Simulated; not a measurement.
Debugging a convergence test of the k-point mesh of CsCaF3, space group Pm-3m (the Python package of the program (0.2.0)).

`kconv.py`
```python
import dft as az
from tabulate import tabulate

cscaf3 = (
    az.Lattice.of([4.52053103, 0.0, 0.0], [0.0, 4.52053103, 0.0], [0.0, 0.0, 4.52053103])
    .atom('Cs', [0.0, 0.0, 0.0])
    .atom('Ca', [0.5, 0.5, 0.5])
    .atom('F', [0.0, 0.5, 0.5])
    .atom('F', [0.5, 0.0, 0.5])
    .atom('F', [0.13272777, 0.0, 0.0])
)

model = (
    cscaf3.calculation()
    .functional('lda')
    .basis(34 * az.Ry)
    .occupations('fixed')
    .scf(tolerance=1e-10, max_iterations=85)
    .band_table()
)

rows = []
for value in [(2, 2, 2), (4, 4, 4), (6, 6, 6)]:
    data = model.kpoints(mesh=value).run(threads=1, backend='cpu').report
    rows.append((value, data['free_energy_ev'] / len(data['lattice']['sites']), data['n_iterations'], data['gap_by_band_count_ev'], data['n_kpoints']))

print(tabulate(rows, headers=['mesh', 'F/atom (eV)', 'iterations', 'gap by band count (eV)', 'k-points'], floatfmt='.4f', tablefmt='simple'))

for row in rows[:-1]:
    shift = 1000 * (row[1] - rows[-1][1])
    print(f'{row[0]}: {shift:+.2f} meV/atom' + ('  (within 1 meV)' if abs(shift) < 1 else ''))
```

```console
$ python kconv.py
RunWarning: iter 3: σ=0 fill of 20 bands saw a band overlap (occupied 7.8562 eV > unoccupied 7.6635 eV) — on an unconverged iterate often a transient of an unconverged empty band; one that stands at the close is told there (band_overlap_at_count); if the run fails to converge, the spectrum is likely genuinely metallic at σ=0 — use a smearing of finite width or the tetrahedron method (which not every kind of run takes: see the entry of scf.occupations.method in the input reference), with at least one empty band (raise scf.n_extra_bands, or leave it out; where the count is already the smallest k-point's plane-wave count, raise basis.ecutwfc first)
Traceback (most recent call last):
  File "kconv.py", line 24, in <module>
    data = model.kpoints(mesh=value).run(threads=1, backend='cpu').report
           ~~~~~~~~~~~~~~~~~~~~~~~~~~~~~^^^^^^^^^^^^^^^^^^^^^^^^^^
  ...
dft.NonConvergedError: did not converge after 85 iterations: dr2 = 4.61e-3 (threshold 1.00e-10), under the density mixer `msr1`, which `scf.mixing.algorithm: auto` chose by the deck's other keys (type `scf.mixing.algorithm: msr1` to keep it); at k-index 7, counted from 0 in this SCF's own list of k-points, the highest band that the last eigensolve's fill by count filled, 8.480848 eV, and the lowest that it left empty, 8.480916 eV, lay 6.779e-5 eV apart, the closest at any k-point: where those lie closer than the levels still move from one iteration to the next, and no symmetry of the run holds them equal, such a fill need not settle, and opposed starting moments at zero total moment, or else a narrow smearing, may settle it (`scf.occupations.method`, Limitations, in the input reference); raise `scf.max_iter`, which need not help a stalled SCF, or adjust the mixing (`scf.mixing`) or, under a smearing, its width (`scf.occupations.width`, in either direction: another width is another result); this SCF holds its density and magnetisation to the symmetry operations that it keeps, and cannot end on a state that breaks one of them: if the state sought breaks one, re-run with [...]
```
(Warnings from the package without file and line, shortened; library frames cut from the traceback.)

What is wrong, and how is it mended?

The fault: two atoms almost overlap. The correction:

```diff
--- before
+++ after
@@ -9,3 +9,3 @@
     .atom('F', [0.5, 0.0, 0.5])
-    .atom('F', [0.13272777, 0.0, 0.0])
+    .atom('F', [0.5, 0.5, 0.0])
 )
```

The mended script runs so:

```console
$ python kconv.py
mesh         F/atom (eV)    iterations    gap by band count (eV)    k-points
---------  -------------  ------------  ------------------------  ----------
(2, 2, 2)     -1933.5961             8                    6.8146           4
(4, 4, 4)     -1933.6104             8                    6.8273          10
(6, 6, 6)     -1933.6105             8                    6.8274          20
(2, 2, 2): +14.34 meV/atom
(4, 4, 4): +0.04 meV/atom  (within 1 meV)
```

Notes:
- Semilocal gaps usually lie well under measured ones.
- The structure comes from a database of computed cells and needn't be a stable or known phase.
- Gaps and levels are Kohn-Sham values on a finite set of k-points, without spin-orbit coupling.
- Shifts are counted from the finest mesh, which is itself no proven limit.
- Finished in 5.3 s on 1 thread of Arm Neoverse V1, on a shared host, peak memory 0.41 GiB.
